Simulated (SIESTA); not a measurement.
The system is ThSi2.

```
Th Si
1.0
     3.98500    0.00000    0.00000
    -1.99250    3.45111    0.00000
     0.00000    0.00000    4.22000
Th Si
1 2
Direct
  0.00000 0.00000 0.00000
  0.66667 0.33333 0.50000
  0.33333 0.66667 0.50000
```

Base run:

```yaml
Program: SIESTA 5.4.2
Functional: PBE
Potentials_or_basis: PseudoDojo 0.4 standard with unnamed-code NC actinides (PBE files)
Basis: DZP (energy shift 0.003 Ry; two zetas on semicore shells)
Grid_cutoff: 800 Ry
Energy_shift: 0.003 Ry
k_mesh: 8 × 8 × 6
Occupations: fermi-dirac, width 0.05 eV
Spin: no spin polarisation
```

Its results: band gap on the k mesh none (metal or under the smearing width); pressure 12.6 GPa.

Problem. The run is repeated on the same cell with these changes: functional from PBE to LDA; potentials or basis from PseudoDojo 0.4 standard with unnamed-code NC actinides (PBE files) to PseudoDojo 0.4 standard with unnamed-code NC actinides (PBE and LDA files). What comes out?

Solution. Band gap on the k mesh none (metal or under the smearing width); pressure 7.0 GPa.

Caveats: short orbitals over semicore shells can move pressures by several GPa; the valence orbitals were made in a potential fitted to the semicore shell under them, which widens gaps by tenths of an eV or more; spin-orbit coupling is left out, which moves the levels of the heavy elements; the basis of atomic orbitals isn't converged, which shifts pressures, moduli and gaps; the potentials were made for another functional, which shifts forces and pressure (some runs).

Wall time of the runs with 3 atoms in the input: PBE single point, 2.3 min; LDA band structure, 2.5 min. They ran on one thread of Arm Neoverse V2. Launch command of the longer: `siesta ThSi2.fdf > ThSi2.out 2>&1`. This isn't a like-for-like benchmark. The hosts were shared with other jobs, which can slow a run.
